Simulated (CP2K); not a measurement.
Wanted: the native input for a CP2K 2026.2 run.

| Property | Result |
| --- | --- |
| Task | single point |
| Functional | PBE |
| Potentials or basis | POTENTIAL_UZH Hg GTH-PBE-q12, S GTH-PBE-q6; TZVP-MOLOPT-PBE-GTH basis |
| Density cutoff | 6123 eV |
| k mesh | 8 × 8 × 8 |
| Occupations | fermi-dirac, width 0.05 eV |
| Spin | no spin polarisation |
| SCF solver | diagonalisation with k points |
| Quickstep method | GPW |
| EPS_DEFAULT | 1.0E-10 |
| EPS_SCF | 1.0E-6 |
| MAX_SCF | 100 |
| SCF_GUESS | ATOMIC |
| k points reduced by the point group | yes |
| Mesh centred on Gamma | yes |
| CHOLESKY | OFF |
| EPS_EIGVAL | 1.0E-7 |
| MIXING METHOD | BROYDEN_MIXING |
| MIXING ALPHA | 0.4 |
| NBUFFER | 8 |
| NGRIDS | 5 |
| Basis sets | Hg TZVP-MOLOPT-PBE-GTH-q12, S TZVP-MOLOPT-PBE-GTH-q6 |
| Potentials | Hg GTH-PBE-q12 of POTENTIAL_UZH, S GTH-PBE-q6 of POTENTIAL_UZH |
| ADDED_MOS | [10] |
| REL_CUTOFF (Ry) | 60 Ry |
| MIXING BETA (1/bohr) | 1.5 1/bohr |
| CUTOFF of the grids | 450 Ry |

The system is HgS.

```xyz
2
Lattice="4.1378 0.0000 0.0000 2.0689 3.5834 0.0000 2.0689 1.1945 3.3785" Properties=species:S:1:pos:R:3 pbc="T T T"
Hg    0.0000    0.0000    0.0000
S     6.2067    3.5834    2.5339
```

Measurements of this composition are mostly on another form, of space group No. 152.

These files were run (other wordings do the same):

hgs_scf.inp

```
&GLOBAL
  PROJECT hgs_scf
  RUN_TYPE ENERGY_FORCE
  PRINT_LEVEL LOW
&END GLOBAL
&FORCE_EVAL
  METHOD QS
  STRESS_TENSOR ANALYTICAL
  &DFT
    BASIS_SET_FILE_NAME BASIS_MOLOPT_UZH
    POTENTIAL_FILE_NAME POTENTIAL_UZH
    &MGRID
      CUTOFF 450
      REL_CUTOFF 60
      NGRIDS 5
    &END MGRID
    &QS
      METHOD GPW
      EPS_DEFAULT 1.0E-10
    &END QS
    &KPOINTS
      SCHEME MONKHORST-PACK 8 8 8
      GAMMA_CENTERED T
      SYMMETRY T
      SYMMETRY_BACKEND SPGLIB
    &END KPOINTS
    &SCF
      SCF_GUESS ATOMIC
      EPS_SCF 1.0E-6
      MAX_SCF 100
      ADDED_MOS 10
      CHOLESKY OFF
      EPS_EIGVAL 1.0E-7
      &DIAGONALIZATION ON
        ALGORITHM STANDARD
      &END DIAGONALIZATION
      &MIXING ON
        METHOD BROYDEN_MIXING
        ALPHA 0.4
        BETA 1.5
        NBUFFER 8
      &END MIXING
      &SMEAR ON
        METHOD FERMI_DIRAC
        ELECTRONIC_TEMPERATURE [K] 580.226
      &END SMEAR
    &END SCF
    &XC
      &XC_FUNCTIONAL PBE
      &END XC_FUNCTIONAL
    &END XC
    &PRINT
      &KPOINTS ON
      &END KPOINTS
      &MULLIKEN ON
      &END MULLIKEN
      &MO ON
        ENERGIES T
        OCCUPATION_NUMBERS T
        &EACH
          QS_SCF 0
        &END EACH
        ADD_LAST NUMERIC
      &END MO
      &LOWDIN ON
      &END LOWDIN
      &HIRSHFELD ON
        SHAPE_FUNCTION DENSITY
      &END HIRSHFELD
      &E_DENSITY_CUBE ON
        STRIDE 1
      &END E_DENSITY_CUBE
      &V_HARTREE_CUBE ON
        STRIDE 1
      &END V_HARTREE_CUBE
      &ELF_CUBE ON
        STRIDE 1
      &END ELF_CUBE
    &END PRINT
  &END DFT
  &SUBSYS
    &CELL
      A 4.1377767515 0.0000000000 0.0000000000
      B 2.0688883757 3.5834197820 0.0000000000
      C 2.0688883757 1.1944732607 3.3784805702
      PERIODIC XYZ
    &END CELL
    &COORD
      SCALED
      Hg  0.0000000000 0.0000000000 0.0000000000
      S   0.7500000000 0.7500000000 0.7500000000
    &END COORD
    &KIND Hg
      BASIS_SET TZVP-MOLOPT-PBE-GTH-q12
      POTENTIAL GTH-PBE-q12
    &END KIND
    &KIND S
      BASIS_SET TZVP-MOLOPT-PBE-GTH-q6
      POTENTIAL GTH-PBE-q6
    &END KIND
    &PRINT
      &ATOMIC_COORDINATES ON
      &END ATOMIC_COORDINATES
      &CELL ON
      &END CELL
    &END PRINT
  &END SUBSYS
  &PRINT
    &FORCES ON
    &END FORCES
    &STRESS_TENSOR ON
    &END STRESS_TENSOR
  &END PRINT
&END FORCE_EVAL
```

Potentials or basis: POTENTIAL_UZH Hg GTH-PBE-q12, S GTH-PBE-q6; TZVP-MOLOPT-PBE-GTH basis.

Run with:

```sh
$ OMP_NUM_THREADS=1 cp2k.psmp -i hgs_scf.inp -o hgs_scf.out
```

Results of the run:

| Item | Value |
| --- | --- |
| Pressure | 5.1 GPa |
| Band gap on the k mesh | none (metal or under the smearing width) |
| Mulliken charges | Hg +0.63; S -0.63 e |
| Hirshfeld charges | Hg +0.23; S -0.23 e |

Caveat: Mulliken charges move with the basis; the basis of atomic orbitals isn't converged, which shifts pressures, moduli and gaps.

It took 31 s on 1 thread of Intel(R) Xeon(R) 6975P-C (Granite Rapids) (shared host), peak memory 0.34 GiB.
